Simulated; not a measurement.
Clean, relaxed (111) surface of Pt, space group Fm-3m (No. 225) (top face towards +c; atoms held fixed, by place in the list: 1, 2):

```
CELL_PARAMETERS angstrom
2.77049 0.00000 0.00000
-1.38524 2.39931 0.00000
0.00000 0.00000 23.78628
ATOMIC_POSITIONS crystal
Pt 0.66667 0.33333 0.35735
Pt 0.33333 0.66667 0.45245
Pt 0.00000 0.00000 0.54647
Pt 0.66667 0.33333 0.64178
```

These are results of DFT PBEsol, scalar-relativistic, plane waves, PAW, not measurements. Plane waves to 420 eV, a k mesh through Γ of 12×12×1 on the computed 4-atom cell and Gaussian smearing (0.10 eV); no spin polarisation. A dipole correction removes the field between periodic images along c.

CO is put at the hollow (Pt-Pt-Pt) at (0.00, 0.00) site, one adsorbate per 6.6 Å², and relaxed. The adsorption energy is E(slab + adsorbate) − E(slab) − E(free adsorbate, spin-polarised where open-shell). Heights count from the highest slab atom after relaxation. Bonded neighbours lie within 1.25 times the sum of covalent radii (1.35 for H) and, on that scale, within 12 % of the closest. With the adsorbate the cell is lengthened along c to keep the vacuum.

Q: How strongly does it bind, and where does its anchoring atom end?

A: -1.11 eV; at (0.00, 0.00), 3 bonded neighbours (Pt).

Q: How high does its anchoring atom sit over the highest slab atom, and what is the shortest contact with the surface?

A: 1.40 Å; C–Pt 2.13 Å.

Q: The clean face has a work function of 5.81 eV. How does the adsorbate change it?

A: By +1.22 eV.

Q: Does the adsorbate stay in one piece?

A: Yes.

Each end is the local minimum or symmetric point that its start leads to. The slab is only 6.8 Å thick, so the energies aren't converged with thickness.

Wall-clock times, where recorded: PBEsol cell relaxation, 7.7 s on one thread; PBEsol relaxation (5 runs, 2 to 6 atoms), 16 s to 2.4 min each on 1 to 2 threads. They ran on various Intel Xeon processors (where recorded). Launch command of the longest: `dft run input.yaml --threads 2 --pin off --max-ram 5120MiB --backend cpu --events-out ev --progress --plain --runs-dir out`. The times give a sense of scale, and aren't a controlled comparison. Some hosts were shared, so the times are rough. The program was a development build.
